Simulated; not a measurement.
CdCl₂, DFT, PBEsol, all-electron LAPW, scalar-relativistic, run on 1 thread of Intel(R) Xeon(R) Platinum 8488C (Sapphire Rapids) on a shared host.

The geometry is COD entry 1011332, unchecked; take it as a test cell. It is an old determination, and later ones may differ. The listed cell was then made from it by scaling, straining or moving an atom.

Command: `dft run input.yaml --threads 1 --pin off --max-ram 4096MiB --backend cpu --events-out ev --progress --plain --runs-dir out`

```yaml
crystal:
  lattice:
    - [1.9645164469, 1.1342140994, 5.9333422182]
    - [-1.9645164469, 1.1342140994, 5.9333422182]
    - [0.0, -2.2684281988, 5.9333422182]
  atoms:
    - { symbol: Cd, position: [0.0, 0.0, 0.0] }
    - { symbol: Cl, position: [0.75, 0.75, 0.75] }
    - { symbol: Cl, position: [0.25, 0.25, 0.25] }
kpoints:
  mp_grid: { grid: [8, 8, 8] }
  band_path:
    path:
      - [0.0, 0.0, 0.0]
      - [0.5, 0.5, 0.5]
      - [0.8089720575, 0.1910279425, 0.5]
      - [0.5, -0.1910279425, 0.1910279425]
      - [0.5, 0.0, 0.0]
      - [0.0, 0.0, 0.0]
      - [0.3455139712, -0.3455139712, 0.0]
      - [0.6544860288, 0.0, 0.3455139712]
      - [0.5, 0.0, 0.5]
    npoints: 5
scf:
  occupations: { method: fermi_dirac, width: 0.02 }
hamiltonian:
  xc: pbesol
  pseudopotentials: { kind: all_electron, lapw: { basis_error: 0.001 } }
output:
  forces: true
  stress: true
  eigenvalues: true
```

Task: How large is the problem that the program sets up?

Result: 65 irreducible k-points, 585 plane waves at Γ, 30 bands.

Task: About how long does it take, and how much memory does it use?

Result: 31 s of wall time for 9 SCF iterations, with a peak of 0.49 GiB. Times on shared machines scatter by tens of per cent.
